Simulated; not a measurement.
# TaNi3: response to a shear that moves c along a

Aim: apply a shear that moves c along a to TaNi3 from +0 to +12 %, where the cell is held and the atoms relax, and follow energy, stress and any gap.

Method: DFT PBEsol, scalar-relativistic, plane waves, PAW.

2 further runs of the same task are left out: 2 set aside as unsound or not needed.

## (1) The starting structure

The structure is tetragonal, space group I4/mmm (No. 139). The conventional cell has a = 3.589 Å, b = 3.589 Å, c = 7.391 Å, α = 90.00°, β = 90.00°, γ = 90.00°. Ta (site symmetry 4/mmm) is surrounded by 12 Ni at 2.54 to 2.58 Å. Ni (site symmetry -4m2) is surrounded by 8 Ni at 2.54 to 2.58 Å and 4 Ta at 2.58 Å. Around Ni (site symmetry 4/mmm) lie 4 Ta at 2.54 Å and 8 Ni at 2.58 Å.

Coordinates:

```
CELL_PARAMETERS angstrom
3.58906 0.00000 0.00000
0.00000 3.58906 0.00000
0.00000 0.00000 7.39144
ATOMIC_POSITIONS crystal
Ta 0.00000 0.00000 0.00000
Ta 0.50000 0.50000 0.50000
Ni 0.00000 0.50000 0.25000
Ni 0.50000 0.00000 0.25000
Ni 0.50000 0.50000 0.00000
Ni 0.50000 0.00000 0.75000
Ni 0.00000 0.50000 0.75000
Ni 0.00000 0.00000 0.50000
```

## (2) Zero strain

input.yaml

```yaml
crystal:
  lattice:
    - [3.5890645106, 0.0, 0.0]
    - [0.0, 3.5890645106, 0.0]
    - [0.0, 0.0, 7.3914356996]
  atoms:
    - { symbol: Ta, position: [0.0, 0.0, 0.0] }
    - { symbol: Ta, position: [0.5, 0.5, 0.5] }
    - { symbol: Ni, position: [0.0, 0.5, 0.25] }
    - { symbol: Ni, position: [0.5, 0.0, 0.25] }
    - { symbol: Ni, position: [0.5, 0.5, 0.0] }
    - { symbol: Ni, position: [0.5, 0.0, 0.75] }
    - { symbol: Ni, position: [0.0, 0.5, 0.75] }
    - { symbol: Ni, position: [0.0, 0.0, 0.5] }
basis:
  ecutwfc: 420
kpoints:
  mp_grid: { grid: [10, 10, 6] }
hamiltonian:
  xc: pbesol
scf:
  occupations: { method: gaussian, width: 0.1 }
output:
  forces: true
  stress: true
  eigenvalues: true
```

On the command line:

```sh
dft run input.yaml --threads 1 --pin off --max-ram 2560MiB --backend cpu --events-out ev --progress --plain --runs-dir out
```

What it wrote, cut to the lines that bear on the results:

```text
Warning: RAYON_NUM_THREADS=1 ignored (pool sized by the plan → 1); use --threads N
[...]
Pseudopotentials: kind: paw
Pseudopotential: Ta, paw, valence charge 13, recommended cutoff 420 eV (normal), Ta.paw
Pseudopotential: Ni, paw, valence charge 18, recommended cutoff 420 eV (normal), Ni.paw
Functional definition: PBEsol
[...]
Crystal: 8 atoms, lattice volume = 95.212 Å³
Basis set: ecut = 420 eV, 1829 PW (Γ), exchange–correlation on 48×48×100 points (8 copies of the dense FFT grid, shifted against one another)
Bands: 81, of which v1, the nominal top of the filled ones, is band 67 counted from 1 (66 counted from 0)
Symmetry: 32 space group operations
Space group: I4/mmm (ITA 139), of the structure as read, at distance tolerance 4.6e-5 Å
k-points: 84 of 600
[...]
SCF iter   1: F=—  HF=-54445.986879 eV  |F-HF|=—  |Δ(HF+E_count)|=         —  Δρ=2.11e-2  dr2=2.49e-1  ethr=1.77e-3  ⟨swp⟩=5.2  Hψ=20657  notcnv=0  defer=91
[...]
SCF iter   7: F=-54445.956157 eV  HF=-54445.956157 eV  |F-HF|=4.67e-8  |Δ(HF+E_count)|=   8.06e-8  Δρ=8.58e-6  dr2=4.77e-8  ethr=7.46e-11  ⟨swp⟩=8.5  Hψ=30630  notcnv=0
[...]
SCF converged after 7 iterations
Free energy (F): -54445.956157 eV
[...]
E sigma→0 (E₀):  -54445.950565 eV
Entropy (-TS):   -0.011183 eV (-1.398 meV/atom)
Fermi energy:    19.901281 eV
[...]
--- Forces (eV/Å), atoms counted from 1 ---
  atom   1  Ta     0.00000000    -0.00000000    -0.00000000
  atom   2  Ta     0.00000000    -0.00000000    -0.00000000
  atom   3  Ni     0.00000000     0.00000000    -0.00000000
  atom   4  Ni    -0.00000000     0.00000000    -0.00000000
  atom   5  Ni     0.00000000    -0.00000000    -0.00000000
  atom   6  Ni     0.00000000     0.00000000    -0.00000000
  atom   7  Ni    -0.00000000     0.00000000     0.00000000
  atom   8  Ni     0.00000000    -0.00000000    -0.00000000
[...]
--- Stress (GPa, compression-positive) ---
       -0.080280       0.000000       0.000000
        0.000000      -0.080280       0.000000
        0.000000       0.000000       0.205438
  P = ⅓ Tr σ = 0.0150 GPa (0.150 kbar)
--- Band table (eV; the first three rows and the last of 84) ---
[...]
```

Wall time 27 s (1 thread of Arm Neoverse V2, shared host); peak memory 0.69 GiB.

This 8-atom setting of the relaxed crystal is the reference for all strained cells.

## (3) The cell strained by +2.0 %

Edit input.yaml of step 2 so:

```diff
@@ -4,3 +4,3 @@
     - [0.0, 3.5890645106, 0.0]
-    - [0.0, 0.0, 7.3914356996]
+    - [0.147828714, 0.0, 7.3914356996]
   atoms:
@@ -26 +26,5 @@
   eigenvalues: true
+relax:
+  adjacent_minimum: "off"
+  f_tol: 0.008
+  max_steps: 40
```

On the command line:

```sh
dft run input.yaml --threads 1 --pin off --max-ram 2560MiB --backend cpu --events-out ev --progress --plain --runs-dir out
```

What it wrote, cut to the lines that bear on the results:

```text
Warning: output.stress: scf.convergence.dr2_threshold = 6.4e-8 eV (the default of a walk held to its f_tol) is looser than the 8e-10 eV advised for a printed stress (1e-10 eV for each atom of the cell: 8). What an SCF threshold leaves in a stress goes as its square root, and in the free [...]
Warning: RAYON_NUM_THREADS=1 ignored (pool sized by the plan → 1); use --threads N
[...]
[... 4 set-up lines as earlier in the session ...]
[...]
Crystal: 8 atoms, lattice volume = 95.212 Å³
Basis set: ecut = 420 eV, 1839 PW (Γ), exchange–correlation on 48×48×100 points (8 copies of the dense FFT grid, shifted against one another)
Bands: 81, of which v1, the nominal top of the filled ones, is band 67 counted from 1 (66 counted from 0)
Symmetry: 8 space group operations
Space group: C2/m (ITA 12), of the structure as read, at distance tolerance 4.6e-5 Å
k-points: 192 of 600
[...]
  atom   8  Ni     0.00000000     0.00000000     0.00000000
[...]
--- Stress (GPa, compression-positive) ---
       -0.006408      -0.000000      -2.719872
       -0.000000      -0.100809      -0.000000
       -2.719872      -0.000000       0.359037
  P = ⅓ Tr σ = 0.0839 GPa (0.839 kbar)
--- Band table (eV; the first three rows and the last of 192) ---
[...]
--- Relaxed structure (3 steps of the walk, 3 accepted, 0 SCFs on fresh bases) ---
  F+E_penalty+E_count = -54445.93999468 eV   max|allowed force component| = 2.540e-4 eV/Å
  atoms:
    - { symbol: Ta, position: [1.5104244703367752e-20, 4.1922700598128615e-37, -2.290098884680412e-37] }
    - { symbol: Ta, position: [0.5000000000000001, 0.5, 0.5000000000000001] }
    - { symbol: Ni, position: [0.0010027504649174762, 0.5, 0.2500226831383971] }
    - { symbol: Ni, position: [0.49899724953508257, 1.0372678249826287e-20, 0.249977316861603] }
    - { symbol: Ni, position: [0.5, 0.5, 9.92376183361512e-37] }
    - { symbol: Ni, position: [0.5010027504649176, -1.0372678249826288e-20, 0.7500226831383972] }
    - { symbol: Ni, position: [-0.0010027504649174693, 0.5, 0.7499773168616031] }
    - { symbol: Ni, position: [3.469446951953614e-18, 4.1922700598128615e-37, 0.5000000000000001] }
```

Run time: 3.6 min. Hardware: 1 thread of Arm Neoverse V2, shared host; peak memory 1.1 GiB.

Relaxation path:

| step | E - E(step 1) (eV/cell) | largest force component (eV/Å) |
| --- | --- | --- |
| 1 | 0.0000 | 0.0501 |
| 2 | -0.0002 | 0.0285 |
| 3 | -0.0004 | 0.0003 |

Step 1 is the start.

The cell is held at each strain. Atoms start from the nearest strain of the same sign that is done.

## (4) The cell strained by +4.0 %

input.yaml

```yaml
crystal:
  lattice:
    - [3.5890645106, 0.0, 0.0]
    - [0.0, 3.5890645106, 0.0]
    - [0.295657428, 0.0, 7.3914356996]
  atoms:
    - { symbol: Ta, position: [0.0, 0.0, 0.0] }
    - { symbol: Ta, position: [0.5, 0.5, 0.5] }
    - { symbol: Ni, position: [0.0010027505, 0.5, 0.2500226831] }
    - { symbol: Ni, position: [0.4989972495, 0.0, 0.2499773169] }
    - { symbol: Ni, position: [0.5, 0.5, 0.0] }
    - { symbol: Ni, position: [0.5010027505, 0.0, 0.7500226831] }
    - { symbol: Ni, position: [-0.0010027505, 0.5, 0.7499773169] }
    - { symbol: Ni, position: [0.0, 0.0, 0.5] }
basis:
  ecutwfc: 420
kpoints:
  mp_grid: { grid: [10, 10, 6] }
hamiltonian:
  xc: pbesol
scf:
  occupations: { method: gaussian, width: 0.1 }
output:
  forces: true
  stress: true
  eigenvalues: true
relax:
  adjacent_minimum: "off"
  f_tol: 0.008
  max_steps: 40
```

On the command line:

```sh
dft run input.yaml --threads 1 --pin off --max-ram 2560MiB --backend cpu --events-out ev --progress --plain --runs-dir out
```

What it wrote, cut to the lines that bear on the results:

```text
Warning: output.stress: scf.convergence.dr2_threshold = 6.4e-8 eV (the default of a walk held to its f_tol) is looser than the 8e-10 eV advised for a printed stress (1e-10 eV for each atom of the cell: 8). What an SCF threshold leaves in a stress goes as its square root, and in the free [...]
Warning: RAYON_NUM_THREADS=1 ignored (pool sized by the plan → 1); use --threads N
[...]
[... 4 set-up lines as earlier in the session ...]
[...]
Crystal: 8 atoms, lattice volume = 95.212 Å³
Basis set: ecut = 420 eV, 1853 PW (Γ), exchange–correlation on 48×48×100 points (8 copies of the dense FFT grid, shifted against one another)
Bands: 81, of which v1, the nominal top of the filled ones, is band 67 counted from 1 (66 counted from 0)
[... 2 set-up lines as earlier in the session ...]
k-points: 192 of 600
[...]
  atom   7  Ni    -0.00000075     0.00000000    -0.00042163
  atom   8  Ni     0.00000000     0.00000000     0.00000000
[...]
--- Stress (GPa, compression-positive) ---
        0.212710      -0.000000      -5.439598
       -0.000000      -0.164106      -0.000000
       -5.439598      -0.000000       0.819492
  P = ⅓ Tr σ = 0.2894 GPa (2.894 kbar)
--- Band table (eV; the first three rows and the last of 192) ---
[...]
--- Relaxed structure (3 steps of the walk, 3 accepted, 0 SCFs on fresh bases) ---
  F+E_penalty+E_count = -54445.89150216 eV   max|allowed force component| = 4.216e-4 eV/Å
  atoms:
    - { symbol: Ta, position: [3.0246250018495975e-20, -4.1922700598128615e-37, -4.583861548305943e-22] }
    - { symbol: Ta, position: [0.5, 0.5, 0.5000000000000001] }
    - { symbol: Ni, position: [0.002006114895780356, 0.5, 0.25009773297116433] }
    - { symbol: Ni, position: [0.49799388510421966, 3.431924421791919e-20, 0.24990226702883572] }
    - { symbol: Ni, position: [0.5, 0.5, -4.583861548305894e-22] }
    - { symbol: Ni, position: [0.5020061148957804, -3.431924421791919e-20, 0.7500977329711643] }
    - { symbol: Ni, position: [-0.002006114895780356, 0.5, 0.7499022670288359] }
    - { symbol: Ni, position: [6.938893903907228e-18, -4.1922700598128615e-37, 0.5000000000000001] }
```

Run time: 3.4 min. Hardware: 1 thread of Arm Neoverse V2, shared host; peak memory 1.1 GiB.

Step by step:

| step | E - E(step 1) (eV/cell) | largest force component (eV/Å) |
| --- | --- | --- |
| 1 | 0.0000 | 0.0499 |
| 2 | -0.0002 | 0.0285 |
| 3 | -0.0004 | 0.0004 |

Step 1 is the start.

## (5) The cell strained by +6.0 %

input.yaml

```yaml
crystal:
  lattice:
    - [3.5890645106, 0.0, 0.0]
    - [0.0, 3.5890645106, 0.0]
    - [0.443486142, 0.0, 7.3914356996]
  atoms:
    - { symbol: Ta, position: [0.0, 0.0, 0.0] }
    - { symbol: Ta, position: [0.5, 0.5, 0.5] }
    - { symbol: Ni, position: [0.0020061149, 0.5, 0.250097733] }
    - { symbol: Ni, position: [0.4979938851, 0.0, 0.249902267] }
    - { symbol: Ni, position: [0.5, 0.5, 0.0] }
    - { symbol: Ni, position: [0.5020061149, 0.0, 0.750097733] }
    - { symbol: Ni, position: [-0.0020061149, 0.5, 0.749902267] }
    - { symbol: Ni, position: [0.0, 0.0, 0.5] }
basis:
  ecutwfc: 420
kpoints:
  mp_grid: { grid: [10, 10, 6] }
hamiltonian:
  xc: pbesol
scf:
  occupations: { method: gaussian, width: 0.1 }
output:
  forces: true
  stress: true
  eigenvalues: true
relax:
  adjacent_minimum: "off"
  f_tol: 0.008
  max_steps: 40
```

On the command line:

```sh
dft run input.yaml --threads 1 --pin off --max-ram 2560MiB --backend cpu --events-out ev --progress --plain --runs-dir out
```

What it wrote, cut to the lines that bear on the results:

```text
Warning: output.stress: scf.convergence.dr2_threshold = 6.4e-8 eV (the default of a walk held to its f_tol) is looser than the 8e-10 eV advised for a printed stress (1e-10 eV for each atom of the cell: 8). What an SCF threshold leaves in a stress goes as its square root, and in the free [...]
Warning: RAYON_NUM_THREADS=1 ignored (pool sized by the plan → 1); use --threads N
[...]
[... 4 set-up lines as earlier in the session ...]
[...]
Crystal: 8 atoms, lattice volume = 95.212 Å³
Basis set: ecut = 420 eV, 1855 PW (Γ), exchange–correlation on 48×48×100 points (8 copies of the dense FFT grid, shifted against one another)
Bands: 81, of which v1, the nominal top of the filled ones, is band 67 counted from 1 (66 counted from 0)
[... 2 set-up lines as earlier in the session ...]
k-points: 192 of 600
[...]
  atom   7  Ni     0.00002316     0.00000000    -0.00053668
  atom   8  Ni     0.00000000     0.00000000     0.00000000
[...]
--- Stress (GPa, compression-positive) ---
        0.570585      -0.000000      -8.147722
       -0.000000      -0.270602      -0.000000
       -8.147723      -0.000000       1.586958
  P = ⅓ Tr σ = 0.6290 GPa (6.290 kbar)
--- Band table (eV; the first three rows and the last of 192) ---
[...]
--- Relaxed structure (3 steps of the walk, 3 accepted, 0 SCFs on fresh bases) ---
  F+E_penalty+E_count = -54445.81073599 eV   max|allowed force component| = 5.367e-4 eV/Å
  atoms:
    - { symbol: Ta, position: [1.5557372044493306e-20, 4.1922700598128615e-37, -3.6670892386447236e-21] }
    - { symbol: Ta, position: [0.5, 0.5, 0.5000000000000001] }
    - { symbol: Ni, position: [0.0030105356868200747, 0.5, 0.2502243410036477] }
    - { symbol: Ni, position: [0.49698946431318, 5.789604871694034e-20, 0.24977565899635237] }
    - { symbol: Ni, position: [0.5, 0.5, -3.667089238644724e-21] }
    - { symbol: Ni, position: [0.5030105356868202, -5.789604871694034e-20, 0.7502243410036479] }
    - { symbol: Ni, position: [-0.003010535686820054, 0.5, 0.7497756589963523] }
    - { symbol: Ni, position: [0.0, 4.1922700598128615e-37, 0.5000000000000001] }
```

Run time: 3.3 min. Hardware: 1 thread of Arm Neoverse V2, shared host; peak memory 1.1 GiB.

Relaxation path:

```csv
step,E - E(step 1) (eV/cell),largest force component (eV/Å)
1,0.0000,0.0496
2,-0.0002,0.0285
3,-0.0004,0.0005
```

Step 1 is the start.

## (6) Strain +8.0 %

input.yaml

```yaml
crystal:
  lattice:
    - [3.5890645106, 0.0, 0.0]
    - [0.0, 3.5890645106, 0.0]
    - [0.591314856, 0.0, 7.3914356996]
  atoms:
    - { symbol: Ta, position: [0.0, 0.0, 0.0] }
    - { symbol: Ta, position: [0.5, 0.5, 0.5] }
    - { symbol: Ni, position: [0.0030105357, 0.5, 0.250224341] }
    - { symbol: Ni, position: [0.4969894643, 0.0, 0.249775659] }
    - { symbol: Ni, position: [0.5, 0.5, 0.0] }
    - { symbol: Ni, position: [0.5030105357, 0.0, 0.750224341] }
    - { symbol: Ni, position: [-0.0030105357, 0.5, 0.749775659] }
    - { symbol: Ni, position: [0.0, 0.0, 0.5] }
basis:
  ecutwfc: 420
kpoints:
  mp_grid: { grid: [10, 10, 6] }
hamiltonian:
  xc: pbesol
scf:
  occupations: { method: gaussian, width: 0.1 }
output:
  forces: true
  stress: true
  eigenvalues: true
relax:
  adjacent_minimum: "off"
  f_tol: 0.008
  max_steps: 40
```

On the command line:

```sh
dft run input.yaml --threads 1 --pin off --max-ram 2560MiB --backend cpu --events-out ev --progress --plain --runs-dir out
```

What it wrote, cut to the lines that bear on the results:

```text
Warning: output.stress: scf.convergence.dr2_threshold = 6.4e-8 eV (the default of a walk held to its f_tol) is looser than the 8e-10 eV advised for a printed stress (1e-10 eV for each atom of the cell: 8). What an SCF threshold leaves in a stress goes as its square root, and in the free [...]
Warning: RAYON_NUM_THREADS=1 ignored (pool sized by the plan → 1); use --threads N
[...]
[... 4 set-up lines as earlier in the session ...]
[...]
Crystal: 8 atoms, lattice volume = 95.212 Å³
Basis set: ecut = 420 eV, 1853 PW (Γ), exchange–correlation on 48×48×100 points (8 copies of the dense FFT grid, shifted against one another)
Bands: 81, of which v1, the nominal top of the filled ones, is band 67 counted from 1 (66 counted from 0)
[... 2 set-up lines as earlier in the session ...]
k-points: 192 of 600
[...]
  atom   8  Ni     0.00000000     0.00000000     0.00000000
[...]
--- Stress (GPa, compression-positive) ---
        1.059134      -0.000000     -10.829248
       -0.000000      -0.417639      -0.000000
      -10.829248      -0.000000       2.659721
  P = ⅓ Tr σ = 1.1004 GPa (11.004 kbar)
--- Band table (eV; the first three rows and the last of 192) ---
[...]
--- Relaxed structure (3 steps of the walk, 3 accepted, 0 SCFs on fresh bases) ---
  F+E_penalty+E_count = -54445.69793711 eV   max|allowed force component| = 5.615e-4 eV/Å
  atoms:
    - { symbol: Ta, position: [-1.5104244703367758e-20, 2.0961350299064307e-36, 3.053465179573883e-37] }
    - { symbol: Ta, position: [0.5000000000000001, 0.5, 0.5000000000000001] }
    - { symbol: Ni, position: [0.004018142218071279, 0.5, 0.2504029190589483] }
    - { symbol: Ni, position: [0.49598185778192877, 8.166121969205547e-20, 0.2495970809410518] }
    - { symbol: Ni, position: [0.5, 0.5, -2.1374256257017182e-36] }
    - { symbol: Ni, position: [0.5040181422180712, -8.166121969205547e-20, 0.7504029190589484] }
    - { symbol: Ni, position: [-0.004018142218071258, 0.5, 0.7495970809410518] }
    - { symbol: Ni, position: [1.3877787807814457e-17, 2.0961350299064307e-36, 0.5000000000000001] }
```

It took 3.4 min on 1 thread of Arm Neoverse V2, shared host; peak memory 1.1 GiB.

The steps of the relaxation:

```
step  E - E(step 1) (eV/cell)  largest force component (eV/Å)
   1                   0.0000                          0.0491
   2                  -0.0002                          0.0284
   3                  -0.0004                          0.0006
```

Step 1 is the start.

## (7) The cell strained by +12.0 %

input.yaml

```yaml
crystal:
  lattice:
    - [3.5890645106, 0.0, 0.0]
    - [0.0, 3.5890645106, 0.0]
    - [0.886972284, 0.0, 7.3914356996]
  atoms:
    - { symbol: Ta, position: [0.0, 0.0, 0.0] }
    - { symbol: Ta, position: [0.5, 0.5, 0.5] }
    - { symbol: Ni, position: [0.0040181422, 0.5, 0.2504029191] }
    - { symbol: Ni, position: [0.4959818578, 0.0, 0.2495970809] }
    - { symbol: Ni, position: [0.5, 0.5, 0.0] }
    - { symbol: Ni, position: [0.5040181422, 0.0, 0.7504029191] }
    - { symbol: Ni, position: [-0.0040181422, 0.5, 0.7495970809] }
    - { symbol: Ni, position: [0.0, 0.0, 0.5] }
basis:
  ecutwfc: 420
kpoints:
  mp_grid: { grid: [10, 10, 6] }
hamiltonian:
  xc: pbesol
scf:
  occupations: { method: gaussian, width: 0.1 }
output:
  forces: true
  stress: true
  eigenvalues: true
relax:
  adjacent_minimum: "off"
  f_tol: 0.008
  max_steps: 40
```

On the command line:

```sh
dft run input.yaml --threads 1 --pin off --max-ram 2560MiB --backend cpu --events-out ev --progress --plain --runs-dir out
```

What it wrote, cut to the lines that bear on the results:

```text
Warning: output.stress: scf.convergence.dr2_threshold = 6.4e-8 eV (the default of a walk held to its f_tol) is looser than the 8e-10 eV advised for a printed stress (1e-10 eV for each atom of the cell: 8). What an SCF threshold leaves in a stress goes as its square root, and in the free [...]
Warning: RAYON_NUM_THREADS=1 ignored (pool sized by the plan → 1); use --threads N
[...]
[... 4 set-up lines as earlier in the session ...]
[...]
Crystal: 8 atoms, lattice volume = 95.212 Å³
Basis set: ecut = 420 eV, 1843 PW (Γ), exchange–correlation on 48×48×100 points (8 copies of the dense FFT grid, shifted against one another)
Bands: 81, of which v1, the nominal top of the filled ones, is band 67 counted from 1 (66 counted from 0)
[... 2 set-up lines as earlier in the session ...]
k-points: 192 of 600
[...]
  atom   6  Ni    -0.00016732    -0.00000000     0.00116461
  atom   7  Ni     0.00016732     0.00000000    -0.00116461
  atom   8  Ni     0.00000000     0.00000000    -0.00000000
[...]
--- Stress (GPa, compression-positive) ---
        2.409000       0.000000     -16.123170
        0.000000      -0.799785      -0.000000
      -16.123170      -0.000000       5.712531
  P = ⅓ Tr σ = 2.4406 GPa (24.406 kbar)
--- Band table (eV; the first three rows and the last of 192) ---
[...]
--- Relaxed structure (4 steps of the walk, 4 accepted, 0 SCFs on fresh bases) ---
  F+E_penalty+E_count = -54445.37749791 eV   max|allowed force component| = 1.165e-3 eV/Å
  atoms:
    - { symbol: Ta, position: [3.292725345348883e-20, 0.0, -1.1001267715934179e-20] }
    - { symbol: Ta, position: [0.5, 0.5, 0.5000000000000001] }
    - { symbol: Ni, position: [0.006075210704144449, 0.5, 0.25090956985160356] }
    - { symbol: Ni, position: [0.49392478929585565, 2.3168422020884623e-19, 0.2490904301483965] }
    - { symbol: Ni, position: [0.5, 0.5, -1.1001267715934184e-20] }
    - { symbol: Ni, position: [0.5060752107041444, -2.3168422020884623e-19, 0.7509095698516036] }
    - { symbol: Ni, position: [-0.0060752107041444625, 0.5, 0.7490904301483966] }
    - { symbol: Ni, position: [0.0, 0.0, 0.5000000000000001] }
```

Run time: 4.4 min. Hardware: 1 thread of Arm Neoverse V2, shared host; peak memory 1.1 GiB.

Step by step:

```
step  energy from step 1 (eV/cell)  largest force component (eV/Å)
   1                        0.0000                          0.0971
   2                       -0.0010                          0.0575
   3                       -0.0016                          0.0012
   4                       -0.0016                          0.0012
```

Step 1 is the start.

## (8) Energy and stress against strain (a metal throughout)

Lengths are those of the vectors of the cell that was run; stresses in GPa:

| strain (%) | ΔE (meV/atom) | a (Å) | b (Å) | c (Å) | σxx | σyy | σzz | σyz | σxz | σxy |
| --- | --- | --- | --- | --- | --- | --- | --- | --- | --- | --- |
| +0.0 | 0.0 | 3.589 | 3.589 | 7.391 | -0.08 | -0.08 | 0.21 | 0.00 | 0.00 | 0.00 |
| +2.0 | 2.0 | 3.589 | 3.589 | 7.393 | -0.01 | -0.10 | 0.36 | 0.00 | -2.72 | 0.00 |
| +4.0 | 8.1 | 3.589 | 3.589 | 7.397 | 0.21 | -0.16 | 0.82 | 0.00 | -5.44 | 0.00 |
| +6.0 | 18.2 | 3.589 | 3.589 | 7.405 | 0.57 | -0.27 | 1.59 | 0.00 | -8.15 | 0.00 |
| +8.0 | 32.4 | 3.589 | 3.589 | 7.415 | 1.06 | -0.42 | 2.66 | 0.00 | -10.83 | 0.00 |
| +12.0 | 72.5 | 3.589 | 3.589 | 7.444 | 2.41 | -0.80 | 5.71 | 0.00 | -16.12 | 0.00 |

ΔE is over the unstrained cell. Stress in GPa, positive in compression, on the Cartesian axes of the input. 

## (9) Outcome

| quantity | value |
| --- | --- |
| largest energy cost | 72.5 meV/atom at +12.0 % |
| (1/V) d²E/dε², parabola through all points | 135 GPa |

A parabola through all points has a curvature of 135 GPa, a rough value of the shear constant of this plane and direction. On this cell's mesh the unstrained reference holds a stress of up to 0.21 GPa. Spin-orbit coupling is left out for Ta. Spin polarisation is off in the runs that give these values; a magnetic solution could lie lower.
